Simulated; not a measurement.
Crystal: MnAlGe.

```xyz
6
Lattice="3.9140 0.0000 0.0000 0.0000 3.9140 0.0000 0.0000 0.0000 5.9330" Properties=species:S:1:pos:R:3 pbc="T T T"
Ge    0.0000    1.9570    4.2718
Ge    1.9570    0.0000    1.6612
Mn    1.9570    1.9570    0.0000
Mn    0.0000    0.0000    0.0000
Al    0.0000    1.9570    1.6197
Al    1.9570    0.0000    4.3133
```

Base run:

| Quantity | Value |
| --- | --- |
| Program | unnamed code |
| Functional | PBEsol |
| Potentials or basis | built-in PAW |
| Cutoff | 420 eV (not typed: the program's choice for these potentials) |
| k mesh | 7 × 7 × 5 |
| Occupations | fermi-dirac, width 0.05 eV |
| Spin | no spin polarisation |

Its results: band gap on the k mesh none (metal or under the smearing width); pressure -8.4 GPa; largest force 0.877 eV/Å.

Problem. The run is repeated on the same cell with these changes: spin from no spin polarisation to collinear spin, ferromagnetic start. What comes out?

Solution. Band gap on the k mesh none (metal or under the smearing width); pressure -5.6 GPa; net moment 3.45 μB per cell; site moments Ge -0.05; Mn +1.75; Al -0.02 μB; largest force 0.759 eV/Å.

Caveats: the PAW data sets come from PBE, with cores solved anew for the run's functional, which leaves a small shift of forces and pressure.

Run times: of two timed runs behind this (PBEsol single point; inputs of 6 atoms), the shorter took 3.5 s of wall time and the longer 12 s, on 2 threads of Arm Neoverse V1. Launch command: `dft run input.yaml --threads 2 --pin off --max-ram 5632MiB --backend cpu --events-out ev --progress --plain --runs-dir out`. The hosts were shared, and the program was a development build.
